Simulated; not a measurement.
## ZrHg: strain and displacement

```
Zr Hg
1.0
     3.14700    0.00000    0.00000
     0.00000    3.14700    0.00000
     0.00000    0.00000    4.17000
Zr Hg
1 1
Cartesian
  1.5735 1.5735 2.0850
  0.0000 0.0000 0.0000
```

Atom numbers follow the list: Zr1, Hg2.

The cell is COD entry 1522699, as deposited and not checked against the literature; nothing was relaxed.

No spin–orbit coupling, which matters for the heavy atoms here.

These are results of DFT, PBEsol, all-electron PAW with datasets made for the crystal, scalar-relativistic, not measurements.

The runs use a Γ-centred 13×13×10 k mesh, Fermi–Dirac smearing of 0.03 eV, cutoff 260 eV (chosen by the program for this cell), no spin polarisation.

The unchanged cell is at -0.63 GPa.

In a metal, stresses and small energies carry noise from the k mesh.

x, y and z are the Cartesian axes of the cell as listed; fractional coordinates follow a strain, and an engineering shear is twice the off-diagonal strain component.

One change gave: energy change +5 meV/atom; stress change (xx, yy, zz, yz, xz, xy) 0.12, 0.12, 0.20, 1.58, 1.58, 0.64 GPa, compression positive. Which change was it?
A. equal xy, yz and zx engineering shear strains of -1 %
B. equal xy, yz and zx engineering shear strains of -2 %
C. equal xy, yz and zx engineering shear strains of +2 %
D. equal xy, yz and zx engineering shear strains of +1 %

B. For equal xy, yz and zx engineering shear strains of -1 %: energy change +1 meV/atom; stress change (xx, yy, zz, yz, xz, xy) 0.03, 0.03, 0.06, 0.77, 0.77, 0.28 GPa, compression positive. For equal xy, yz and zx engineering shear strains of +1 %: energy change +1 meV/atom; stress change (xx, yy, zz, yz, xz, xy) 0.02, 0.02, 0.06, -0.73, -0.73, -0.25 GPa, compression positive. For equal xy, yz and zx engineering shear strains of +2 %: energy change +4 meV/atom; stress change (xx, yy, zz, yz, xz, xy) 0.11, 0.11, 0.20, -1.44, -1.44, -0.50 GPa, compression positive.

Time and hardware: 5 timed runs behind this (inputs of 2 atoms) took 36 to 60 s of wall time each (median 59 s), on one thread of Arm Neoverse V1 or Intel Xeon Platinum 8259CL (Skylake/Cascade Lake). Launch command: `dft run input.yaml --threads 1 --pin off --max-ram 3072MiB --backend cpu --events-out ev --progress --plain --runs-dir out`. The hosts were shared with other jobs. The program was a development build.
